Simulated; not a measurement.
The cell is a measured one (Crystallography Open Database entry 8107412); the temperature and pressure of the measurement aren't taken into account, and nothing was relaxed.

NbGa3: DFT, PBE, PAW with the program's default frozen-core files, scalar-relativistic.

```yaml
crystal:
  lattice:
    - [-1.8965, 1.8965, 4.35245]
    - [1.8965, -1.8965, 4.35245]
    - [1.8965, 1.8965, -4.35245]
  atoms:
    - { symbol: Nb, position: [0.0, 0.0, 0.0] }
    - { symbol: Ga, position: [0.5, 0.5, 0.0] }
    - { symbol: Ga, position: [0.75, 0.25, 0.5] }
    - { symbol: Ga, position: [0.25, 0.75, 0.5] }
kpoints:
  mp_grid: { grid: [10, 10, 12] }
  band_path:
    path:
      - [0.0, 0.0, 0.0]
      - [0.0, 0.0, 0.5]
      - [0.25, 0.25, 0.25]
      - [0.0, 0.5, 0.0]
      - [0.0, 0.0, 0.0]
      - [0.5, 0.5, -0.5]
      - [0.2974655067, 0.7025344933, -0.2974655067]
      - [-0.2974655067, 0.2974655067, 0.2974655067]
      - [0.0, 0.0, 0.0]
    npoints: 8
scf:
  occupations: { method: fermi_dirac, width: 0.05 }
hamiltonian:
  xc: pbe
  pseudopotentials: { kind: paw }
output:
  forces: true
  stress: true
  eigenvalues: true
  efg: { contact_densities: true }
  populations: true
  bader: true
  dos: { projected: true, de: 0.2, e_range: [-14, 8] }
```

Output:

```
Warning: crystal.symmetry: narrowed to the stabiliser of the k-point mesh — unitary ops 16 → 4; excluded 12 operations that carry a point of the 10×10×12 mesh (shift [0, 0, 0]) off the mesh (the run samples exactly the mesh kpoints.mp_grid names, as under crystal.symmetry.detect: false, and its converged state has the mesh's symmetry, not the crystal's; ε∞, the Born charges and the force constants of a linear response (`dielectric:` by the response, `phonons.method: dfpt`) are averaged over those of the crystal's operations that the state keeps within a tolerance, where `mesh_tensors`, `unaveraged_element` or `gamma_mean_max_change_ev_ang2` stands beside them; a row that `dielectric.field_direction` solves alone is averaged likewise, with nothing beside; a Γ-centred mesh of equal divisions is mapped onto itself by every operation and keeps the whole group, as does a half-shifted one under kpoints.further_shifts: images)
Nb: output.efg is read without spin–orbit coupling, which moves field gradients at and beside such atoms by some per cent and up to a factor of two; PAW files take it under magnetization.noncollinear and magnetization.spin_orbit
Engine: dft
Pseudopotentials: kind: paw
Pseudopotential: Nb, paw, valence charge 13, recommended cutoff 420 eV (normal)
Pseudopotential: Ga, paw, valence charge 13, recommended cutoff 420 eV (normal)
Functional definition: PBE
  parameter kappa = 0.804
  parameter beta = 0.06672455060314922
  exchange = pbe_x(kappa = kappa, mu = beta*pi^2/3)
  correlation = pbe_c(beta = beta)
Crystal: 4 atoms, lattice volume = 62.618 Å³
Basis set: ecut = 420 eV, 1227 PW (Γ), exchange–correlation on 72×72×72 points (8 copies of the dense FFT grid, shifted against one another)
Bands: 32, of which v1, the nominal top of the filled ones, is band 26 counted from 1 (25 counted from 0)
Symmetry: 4 space group operations
k-points: 337 of 1200
Non-local potential: Nb, projectors of the file, l = 0: 3, l = 1: 2, l = 2: 2, l = 3: 1
Non-local potential: Ga, projectors of the file, l = 0: 2, l = 1: 2, l = 2: 3, l = 3: 1
PAW form: soft (Blöchl's): semilocal exchange-correlation on the pseudo side does not see the compensation charge
PAW one-centre angular grid: Nb, 590 points (default); XC on 64 Gauss nodes
PAW one-centre angular grid: Ga, 590 points (default); XC on 64 Gauss nodes
Initial density: superposition of atomic densities (neutral atoms: chi_scale 0, normalization atom), corrected by the library's trained network
Initial wavefunctions: pseudopotential atomic-orbital guess
Functional: x = pbe(κ = 0.804, μ = 0.2195149727645171), c = pbe(β = 0.06672455060314922)
SCF iter   1: F=—  HF=-15902.544195 eV  |F-HF|=—  |Δ(HF+E_count)|=         —  Δρ=4.60e-3  dr2=2.82e-2  ethr=1.77e-3  ⟨swp⟩=6.0  Hψ=48190  notcnv=0
preconditioner: auto → Kerker (q_TF=auto, 2.645 Å⁻¹)  [metal: Δε(μ)=0.012 eV  Ē_g=16.775 eV  σ=0.050 eV  W_gap=0.06  n_scr=14 (ndim 8)  ℏωp=33.2 eV  f_vac=0.000  D(μ)=0.65/eV (n_scr^D=0)]
SCF iter   2: F=—  HF=-15902.540030 eV  |F-HF|=—  |Δ(HF+E_count)|=   4.16e-3  Δρ=1.80e-3  dr2=3.16e-3  ethr=5.42e-5  ⟨swp⟩=1.8  Hψ=14170  notcnv=0  defer=52
SCF iter   3: F=—  HF=-15902.539675 eV  |F-HF|=—  |Δ(HF+E_count)|=   3.55e-4  Δρ=7.52e-4  dr2=6.43e-4  ethr=6.08e-6  ⟨swp⟩=2.7  Hψ=17110  notcnv=0  defer=52
SCF iter   4: F=—  HF=-15902.539569 eV  |F-HF|=—  |Δ(HF+E_count)|=   1.07e-4  Δρ=3.15e-4  dr2=1.14e-4  ethr=1.24e-6  ⟨swp⟩=2.0  Hψ=17292  notcnv=0  defer=52
SCF iter   5: F=—  HF=-15902.539519 eV  |F-HF|=—  |Δ(HF+E_count)|=   4.97e-5  Δρ=1.05e-4  dr2=1.28e-5  ethr=2.19e-7  ⟨swp⟩=2.0  Hψ=17828  notcnv=0  defer=52
SCF iter   6: F=—  HF=-15902.539518 eV  |F-HF|=—  |Δ(HF+E_count)|=   8.84e-7  Δρ=2.31e-5  dr2=3.38e-7  ethr=2.45e-8  ⟨swp⟩=2.2  Hψ=14020  notcnv=0  defer=52
SCF iter   7: F=-15902.539518 eV  HF=-15902.539518 eV  |F-HF|=1.05e-7  |Δ(HF+E_count)|=   2.67e-8  Δρ=9.98e-6  dr2=6.72e-8  ethr=1.92e-10  ⟨swp⟩=6.4  Hψ=47189  notcnv=0
SCF 1 converged in 7 iterations: F = -15902.539518 eV  dr2 = 6.72e-8
  greatest PAW one-centre occupation: 0.998 electrons in one spin orbital (limit 2), on the Nb atom at site 0 (counted from 0), in its partial waves of l = 0
NSCF: frozen V_eff on 65 k-points
SCF converged after 7 iterations
Free energy (F): -15902.539518 eV
Harris-Foulkes:  -15902.539518 eV  (|F-HF|=1.05e-7)
Internal energy: -15902.534144 eV  (E = F + TS)
E sigma→0 (E₀):  -15902.536831 eV
Entropy (-TS):   -0.005374 eV (-1.344 meV/atom)
Fermi energy:    14.882152 eV
--- Per-component energies (eV) ---
  E_band       = -40.438002
  E_kinetic    = 745.196243
  E_local      = -5550.201899  (includes V_loc(G=0)·N_el)
  E_nonlocal   = 1391.508935
  E_hartree    = 2549.453818
  E_xc         = -385.838724
  E_vxc        = -391.070480  (∫ρ·V_xc dr)
  E_paw        = -9036.431932  (= ΣΔE_a)
  E_vpaw       = -1334.781989  (= ΣTr[D̂ρ^β])
  E_aug_tail   = -0.000352  (compensation charges beyond the density's cutoff)
  E_ewald      = -5616.220232
  E_smearing   = -0.005374  (= −TS)
  E_closure    = 0.000000  (closes the sum)
  Σ components = -15902.539518   (vs F -15902.539518, Δ=0.00e0)
--- Forces (eV/Å), atoms counted from 1 ---
  atom   1  Nb     0.00000000     0.00000000    -0.00000000
  atom   2  Ga     0.00000000     0.00000000    -0.00000000
  atom   3  Ga    -0.00014218     0.00014218     0.00000000
  atom   4  Ga     0.00014218    -0.00014218    -0.00000000
  max |Σ_I F_I| component: 1.30e-29 eV/Å
--- Stress (GPa, compression-positive) ---
        3.508042       0.001191       0.001469
        0.001191       3.508042       0.001469
        0.001469       0.001469       3.781741
  P = ⅓ Tr σ = 3.5993 GPa (35.993 kbar)
--- PAW observables at the nuclei: V_zz in 10²¹ V/m², potentials from the cell's mean, atoms counted from 1 ---
  atom   1  Nb V_zz =    -6.837316   η = 0.0006   by run symmetry: allowed
            electrostatic potential = -6141.352848 V   contact ρ = 540891.475466 e/Å³
  atom   2  Ga V_zz =   +11.972883   η = 0.0003   by run symmetry: allowed
            electrostatic potential = -4138.388670 V   contact ρ = 187431.976831 e/Å³
  atom   3  Ga V_zz =    -2.609756   η = 0.0122   by run symmetry: allowed
            electrostatic potential = -4138.396282 V   contact ρ = 187417.395065 e/Å³
  atom   4  Ga V_zz =    -2.609756   η = 0.0122   by run symmetry: allowed
            electrostatic potential = -4138.396282 V   contact ρ = 187417.395065 e/Å³
--- Band table (eV; the first three rows and the last of 337) ---
  k-point 0: bands = ["-40.1840", "-16.3604", "-16.3603", "-16.1988", "-0.6231", "-0.5115", "-0.4844", "-0.3896", "-0.3896", "-0.3534", "-0.3513", "-0.3182", "-0.3180", "-0.2969", "-0.0898", "-0.0865", "-0.0863", "-0.0421", "0.1150", "2.9893", "9.8940", "11.3678", "12.2172", "12.5320", "12.5323", "14.6332", "15.2393", "16.5779", "16.5781", "18.4899", "18.5006", "18.8230"]
  k-point 1: bands = ["-40.1835", "-16.3664", "-16.3647", "-16.1981", "-0.6038", "-0.4990", "-0.4699", "-0.3925", "-0.3864", "-0.3520", "-0.3515", "-0.3248", "-0.2964", "-0.2832", "-0.1027", "-0.1022", "-0.0810", "-0.0528", "0.0889", "3.1491", "10.0183", "11.1279", "11.7886", "12.1240", "12.8204", "14.2832", "15.5293", "16.7387", "16.8984", "17.4598", "18.5268", "18.9688"]
  k-point 2: bands = ["-40.1823", "-16.3818", "-16.3765", "-16.1961", "-0.5633", "-0.4638", "-0.4368", "-0.4014", "-0.3712", "-0.3614", "-0.3421", "-0.3108", "-0.2629", "-0.2473", "-0.1447", "-0.1302", "-0.0915", "-0.0821", "0.0349", "3.6225", "10.3193", "10.7161", "10.7663", "11.9288", "12.8838", "13.2029", "16.7807", "16.8002", "17.0068", "17.2049", "18.2402", "19.6557"]
  k-point 336: bands = ["-40.1838", "-16.3605", "-16.3605", "-16.2076", "-0.5990", "-0.5874", "-0.5431", "-0.5430", "-0.4364", "-0.3869", "-0.3766", "-0.3133", "-0.1282", "-0.1281", "-0.1223", "-0.1221", "-0.0438", "-0.0225", "0.1150", "4.7182", "5.6069", "11.4684", "13.2693", "13.2698", "13.7915", "14.9356", "14.9358", "15.2691", "17.9437", "19.1457", "19.5505", "19.8832"]
--- Löwdin populations: 4 sites ---
  site symbol       q [e]
     0     Nb     12.8642
     1     Ga     12.9867
     2     Ga     13.0372
     3     Ga     13.0372
  spilling = 0.001438 (of n_electrons = 52.000000)
--- Bader charges: 4 sites ---
  site symbol  charge [e]  shift [e]
     0     Nb      0.5936     0.0001
     1     Ga     -0.2205     0.0001
     2     Ga     -0.1865     0.0000
     3     Ga     -0.1865     0.0000
  estimated error of the sums over rays = 1.0e-3 e
```

populations.tsv:

```
# site	symbol	l	j	q
# orbitals = lowdin
# n_electrons = 52.000000
# spilling = 0.001438
0	Nb	0_4S	-	1.864120
0	Nb	0_5S	-	0.384894
0	Nb	1_4P	-	5.968931
0	Nb	2_4D	-	4.646215
1	Ga	0_4S	-	1.112966
1	Ga	1_4P	-	1.892540
1	Ga	2_3D	-	9.981226
2	Ga	0_4S	-	0.985616
2	Ga	1_4P	-	2.070555
2	Ga	2_3D	-	9.981003
3	Ga	0_4S	-	0.985616
3	Ga	1_4P	-	2.070555
3	Ga	2_3D	-	9.981003
```

bader_charges.tsv:

```
# site	symbol	x_ang	y_ang	z_ang	partial_charge_e	electrons	volume_ang3	relative_density_drop	shared_charge_e	partial_wave_shift_e
# quadrature_error_electrons = 1.0e-3
0	Nb	0.0000	0.0000	0.0000	0.59357	40.40643	16.06	-	0.59357	0.00006
1	Ga	0.0000	0.0000	4.3525	-0.22049	31.22049	15.39	-	-0.22049	0.00006
2	Ga	0.0000	1.8965	2.1762	-0.18654	31.18654	15.59	-	-0.18654	0.00000
3	Ga	1.8965	0.0000	2.1762	-0.18654	31.18654	15.59	-	-0.18654	0.00000
```

Run time: the run behind this (4 atoms in its input) took 76 s of wall time on one thread (processor not recorded). The program was a development build.
